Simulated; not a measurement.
## What DFT gives for Nb2CS2

```
Nb S C
1.0
     1.63556    2.83288    0.00000
    -1.63556    2.83288    0.00000
     0.00000   -1.88858    8.48089
Nb S C
2 2 1
Direct
  0.37400 0.37400 0.12200
  0.62600 0.62600 0.87800
  0.23000 0.23000 0.69000
  0.77000 0.77000 0.31000
  0.00000 0.00000 0.00000
```

Method: r2SCAN, no spin polarisation; PAW, plane waves to 500 eV, 10×10×10 Γ-centred mesh, fermi-dirac occupations (width 0.1 eV), atoms fixed.

**Question.** Is there a gap?

**Answer.** It is a metal, with about 1.2 states/eV a cell as the mean within 0.25 eV of the Fermi level, mostly Nb d (46 %) and S p (42 %).

**Question.** What is the formation energy?

**Answer.** -0.88 eV an atom against the elements' usual phases (free molecules for gases, crystals otherwise, with no correction for O₂ or N₂), so it is bound against them; other compounds may still compete. Relaxing would lower it.

**Question.** What do density and ELF say about some of the short contacts?

**Answer.** Nb–C at 2.15 Å: least valence density 0.64 e/Å³ and ELF 0.28 there. Nb–S at 2.47 Å: least valence density 0.52 e/Å³ and ELF 0.31 there. These are pseudo-fields; inside the PAW spheres they differ from the all-electron ones.

**Question.** Which element gives electrons and which takes them?

**Answer.** Bader charges in e: Nb +1.75, C -1.86, S -0.82. In the mean Nb gives up most and C takes most.

Origin: a database entry at a rescaled volume. Caveats: forces this large suggest misplaced atoms in the database entry; atoms or cell far from equilibrium.

Cost: the run behind this (5 atoms in its input) took 82 s of wall time on one thread (processor not recorded). The program was a development build.
